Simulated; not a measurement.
Here is a calculation.

The input input.yaml:

```yaml
crystal:
  lattice: { a: 3.93597051, b: 3.93597051, c: 3.93597051, alpha: 90.0, beta: 90.0, gamma: 90.0 }
  space_group: 221
  reduce_to_primitive: true
  atoms:
    - { symbol: Rb, wyckoff: "1a", position: [0.0, 0.0, 0.0] }
    - { symbol: Cl, wyckoff: "1b", position: [0.5, 0.5, 0.5] }
hamiltonian:
  xc: revpbe0
  pseudopotentials: { kind: paw_fr }
magnetization:
  noncollinear: true
  spin_orbit: true
kpoints:
  mp_grid: { grid: [4, 4, 4] }
scf:
  occupations: { method: gaussian, width: 0.02 }
output:
  forces: true
  stress: true
  eigenvalues: true
  bader: true
  populations: true
```

Potentials or basis: built-in PAW.

Command:

```console
$ dft run input.yaml --threads 1 --pin off --max-ram 2560MiB --backend cpu --events-out ev --progress --plain --runs-dir out
```

Task: What does it give for the Bader charges?

Result: Rb +0.86; Cl -0.86 e.

Task: Predict the band gap on the k mesh.

Result: 7.26 eV, indirect (least direct gap 7.30 eV).

 A k mesh can miss the band edges.

Run time: the run behind this (2 atoms in its input) took 64 s of wall time on one thread of Intel Xeon at 2.6 GHz (Ice Lake), with a peak memory of 1.2 GiB. The host was shared, so the time is rough. The program was a development build.
